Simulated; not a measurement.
## How much do the gradients of GaAsO4 depend on the method?

Cell: a measured structure from the Crystallography Open Database (COD), ions relaxed with PBE at fixed cell.

```
Ga As O
1.0
     4.98600    0.00000    0.00000
    -2.49300    4.31800    0.00000
     0.00000    0.00000   11.37500
Ga As O
3 3 12
Direct
  0.44632 0.00000 0.33333
  0.00000 0.44632 0.66667
  0.55368 0.55368 0.00000
  0.44459 0.00000 0.83333
  0.00000 0.44459 0.16667
  0.55541 0.55541 0.50000
  0.39184 0.32360 0.38035
  0.67640 0.06824 0.71369
  0.93176 0.60816 0.04702
  0.32360 0.39184 0.61965
  0.06824 0.67640 0.28631
  0.60816 0.93176 0.95298
  0.39002 0.30056 0.86932
  0.69944 0.08946 0.20266
  0.91054 0.60998 0.53599
  0.30056 0.39002 0.13068
  0.08946 0.69944 0.79734
  0.60998 0.91054 0.46401
```

Atoms are numbered from 1 in the order listed; like atoms form one site, named after its first atom.

First run. Computed with an electronic-structure code: DFT, PBE, plane waves and PAW, scalar-relativistic, 420 eV cutoff, Γ-centred 5×5×2 k-points, Fermi–Dirac smearing 0.02 eV.

| site | atom | V_zz (10²¹ V/m²) | η |
| --- | --- | --- | --- |
| Ga | 1 | -1.96 | 0.46 |
| As | 4 | -0.78 | 0.06 |
| O7 | 7 | 13.79 | 0.59 |
| O13 | 13 | 13.88 | 0.51 |

Second run. The same atoms and settings, except that the functional is r2SCAN and the cutoff is 500 eV.

Question: Given the first result, estimate the second.

Answer: 

| site | atom | V_zz | η | change of V_zz |
| --- | --- | --- | --- | --- |
| Ga | 1 | -1.99 | 0.43 | -0.03 |
| As | 4 | -0.93 | 0.09 | -0.15 |
| O7 | 7 | 13.98 | 0.57 | +0.19 |
| O13 | 13 | 14.04 | 0.49 | +0.16 |

The largest change of V_zz is on O7, from 13.79 to 13.98. In per cent, |V_zz| changes by +2 on Ga, +19 on As, +1 on O (all sites that start above 0.5).

For the second run: The largest force is 0.6 eV/Å, so the atoms aren't at the calculated equilibrium and relaxing them would move these values.

Time and hardware: of two timed runs behind this (inputs of 18 atoms), the shorter needed 58 s of wall time and the longer 89 s, on one thread of Arm Neoverse V2. Launch command: `dft run input.yaml --threads 1 --pin off --max-ram 2560MiB --backend cpu --events-out ev --progress --plain --runs-dir out`. The hosts were shared, and the program was a development build.
